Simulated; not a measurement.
**MnPt3: magnetic states**

The task here is to estimate one member of a computed series from the others.

Program: an electronic-structure code. Level of theory: DFT PBEsol, scalar-relativistic, plane waves, PAW. These are calculated values, not measurements.

### Starting point

Symmetry: Pm-3m, No. 221, cubic system. The conventional cell has a = 3.897 Å, b = 3.897 Å, c = 3.897 Å, α = 90.00°, β = 90.00°, γ = 90.00°. Mn (site symmetry m-3m) has 12 Pt at 2.76 Å as nearest neighbours. Around Pt (site symmetry 4/mmm) lie 4 Mn at 2.76 Å and 8 Pt at 2.76 Å.

Structure file:

```xyz
4
Lattice="3.8970 0.0000 0.0000 0.0000 3.8970 0.0000 0.0000 0.0000 3.8970" Properties=species:S:1:pos:R:3 pbc="T T T"
Mn    0.0000    0.0000    0.0000
Pt    0.0000    1.9485    1.9485
Pt    1.9485    0.0000    1.9485
Pt    1.9485    1.9485    0.0000
```

The structure comes from the Crystallography Open Database; it is used as listed.

The first run:

The input, input.yaml:

```yaml
crystal:
  lattice:
    - [3.897, 0.0, 0.0]
    - [0.0, 3.897, 0.0]
    - [0.0, 0.0, 3.897]
  atoms:
    - { symbol: Mn, position: [0.0, 0.0, 0.0], spin: 4.0 }
    - { symbol: Pt, position: [0.0, 0.5, 0.5] }
    - { symbol: Pt, position: [0.5, 0.0, 0.5] }
    - { symbol: Pt, position: [0.5, 0.5, 0.0] }
basis:
  ecutwfc: 420
kpoints:
  mp_grid: { grid: [6, 6, 6] }
hamiltonian:
  xc: pbesol
scf:
  occupations: { method: gaussian, width: 0.1 }
output:
  forces: true
  stress: true
  eigenvalues: true
  populations: true
magnetization:
  spin_polarized: true
```

Started as:

```sh
$ dft run input.yaml --threads 1 --pin off --max-ram 2560MiB --backend cpu --events-out ev --progress --plain --runs-dir out
```

Among the steps run: Probe: one point at the start; Base run on a denser mesh; Start: no spin polarisation; Magnetic start: ferromagnetic; Start: large parallel starting moments; Magnetic start: antiferromagnetic, doubled cell, propagation vector (0, 0, 1/2); Magnetic start: antiferromagnetic, doubled cell, propagation vector (0, 1/2, 1/2); Start: antiferromagnetic, doubled cell, propagation vector (1/2, 1/2, 1/2); Magnetic start: small parallel starting moments.

One table of the session follows, with a row left open; its other results are not shown here.

It belongs to the step «Which state is lowest». 

```
                                                              start  energy above the lowest (meV/atom)  pressure (GPa)
                                                      ferromagnetic                                0.00            -4.4
                                    large parallel starting moments                                0.00            -4.4
                                    small parallel starting moments                                0.00            -4.4
  antiferromagnetic, doubled cell, propagation vector (0, 1/2, 1/2)                                8.35            -4.6
    antiferromagnetic, doubled cell, propagation vector (0, 0, 1/2)                                   ?               ?
antiferromagnetic, doubled cell, propagation vector (1/2, 1/2, 1/2)                                50.1            -4.1
                                                            no spin                                 355           -14.8
```

**Question.** Estimate the row for antiferromagnetic, doubled cell, propagation vector (0, 0, 1/2).

As computed: energy above the lowest (meV/atom): 11.4; pressure (GPa): -4.5. In the column «energy above the lowest (meV/atom)» it lies between antiferromagnetic, doubled cell, propagation vector (0, 1/2, 1/2) (8.35) and antiferromagnetic, doubled cell, propagation vector (1/2, 1/2, 1/2) (50.1).

Run times: 9 of the runs behind this (PBEsol single point; inputs of 4 to 8 atoms) needed 9.7 s to 3.5 min of wall time each (median 45 s), on one thread of Arm Neoverse V1. The hosts were shared, and the program was a development build.
